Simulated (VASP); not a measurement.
# ZrSe₂: energy and pressure at two fixed cells, by functional and dispersion

ZrSe₂, P1 (no. 1), 3 atoms in the cell.

The cell is changed on purpose: last atom moved by 0.05 Å along a1+a2+a3.

| Functional | Dispersion | Energy of the cell in POSCAR.step1 less that of the cell in POSCAR.step2 (eV/atom) | Pressure on the cell in POSCAR.step2 (GPa) | Gap of the cell in POSCAR.step2 on the mesh (eV) |
|---|---|---|---|---|
| PBE, VDW_D = 12.0 | D2 | 0.0088 | -0.7 | 0.38 |
| PBE, VDW_D = 20.0 | D2 | 0.0102 | -1.0 | 0.38 |
| PBE, VDW_D = 28.0 | D2 | 0.0122 | -1.4 | 0.38 |
| PBE, VDW_A1 = 0.3 | D3(BJ) | 0.0219 | -3.5 | 0.38 |
| PBE, VDW_A1 = 0.4289 | D3(BJ) | 0.0113 | -1.3 | 0.38 |
| PBE, VDW_A1 = 0.55 | D3(BJ) | 0.0067 | -0.3 | 0.38 |
| r2SCAN+rVV10, BPARAM = 6.3 | in the functional | 0.0116 | -1.2 | 0.64 |
| r2SCAN+rVV10, BPARAM = 9.0 | in the functional | 0.0083 | -0.5 | 0.66 |
| r2SCAN+rVV10, BPARAM = 11.95 | in the functional | 0.0065 | -0.2 | 0.67 |
| r2SCAN+rVV10, BPARAM = 15.7 | in the functional | 0.0054 | 0.1 | 0.67 |
| r2SCAN+rVV10, BPARAM = 20.0 | in the functional | 0.0047 | 0.2 | 0.67 |

## Input of the first row

INCAR:
```
PREC     = Accurate       # precision mode
ENCUT    = 520            # plane-wave cutoff, eV
EDIFF    = 1E-7           # SCF threshold, eV
ISMEAR   = 0              # smearing method
SIGMA    = 0.02           # smearing width, eV
LREAL    = F              # projectors in reciprocal space
LASPH    = T              # aspherical terms in the spheres
GGA_COMPAT= F            
ALGO     = Normal         # electronic algorithm
NELM     = 150            # most SCF steps
ISIF     = 2              # what is computed and relaxed
LWAVE    = F              # write WAVECAR
LCHARG   = F              # write CHGCAR
GGA      = PE             # functional
IVDW     = 1              # dispersion correction
VDW_D    = 12.0         
NBANDS   = 19             # bands
KPAR     = 4             
```

KPOINTS:
```
k-points
0
Gamma
  6 6 3
```

POSCAR.step1:
```
ZrSe2
1.0
    3.8356064061      0.0000000000      0.0000000000
   -1.9178032031      3.3217325866      0.0000000000
    0.0000000000      0.0000000000      6.2533109180
Zr Se
1 2
Direct
    0.0000000000      0.0000000000      0.0000000000
    0.6666666700      0.3333333300      0.7500000000
    0.3402166000      0.6735499300      0.2568832600
```

POSCAR.step2:
```
ZrSe2
1.0
    3.7980000000      0.0000000000      0.0000000000
   -1.8990000000      3.2891644836      0.0000000000
    0.0000000000      0.0000000000      6.1920000000
Zr Se
1 2
Direct
    0.0000000000      0.0000000000      0.0000000000
    0.6666666700      0.3333333300      0.7500000000
    0.3402166000      0.6735499300      0.2568832600
```

Commands (each step's output is kept before the next begins):
```
cat potpaw_PBE.64/Zr_sv/POTCAR potpaw_PBE.64/Se/POTCAR > POTCAR
cp POSCAR.step1 POSCAR
mpirun -np 4 vasp_std > vasp.out
rm WAVECAR CHG
cp POSCAR.step2 POSCAR
mpirun -np 4 vasp_std > vasp.out
```

Changes of the last row against the first:
```
(all steps)
- GGA = PE
- IVDW = 1
- VDW_D = 12.0
+ METAGGA = R2SCAN
+ LUSE_VDW = True
+ BPARAM = 20.0
+ LMIXTAU = True
```

VASP 6.6.1 took 47 s on 4 cores (Intel Xeon Platinum 8259CL @ 2.50GHz (Skylake/Cascade Lake)), a shared host.
